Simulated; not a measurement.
RbCl, DFT, LDA, all-electron PAW with datasets made for the crystal, scalar-relativistic, run on 1 thread of Arm Neoverse V1 on a shared host.

The cell is COD entry 1011313, as deposited and not checked against the literature; nothing was relaxed. The listed cell was then made from it by scaling, straining or moving an atom.

Command: `dft run input.yaml --threads 1 --pin off --max-ram 3072MiB --backend cpu --events-out ev --progress --plain --runs-dir out`

```yaml
crystal:
  lattice:
    - [3.81684, 0.0, 0.0]
    - [0.0, 3.81684, 0.0]
    - [0.0, 0.0, 3.742]
  atoms:
    - { symbol: Rb, position: [0.0, 0.0, 0.0] }
    - { symbol: Cl, position: [0.5, 0.5, 0.5] }
kpoints:
  mp_grid: { grid: [7, 7, 7] }
scf:
  occupations: { method: fermi_dirac, width: 0.02 }
hamiltonian:
  xc: lda
  pseudopotentials: { kind: all_electron, datasets: crystal }
output:
  forces: true
  stress: true
  eigenvalues: true
  efg: { contact_densities: true }
```

(1) How large is the problem that the program sets up?

(2) Estimate the wall time and the peak memory.

## Answers

(1) 40 irreducible k-points, 461 plane waves at Γ, 12 bands.

(2) 3.7 s of wall time for 7 SCF iterations, with a peak of 0.35 GiB. Times on shared machines scatter by tens of per cent.
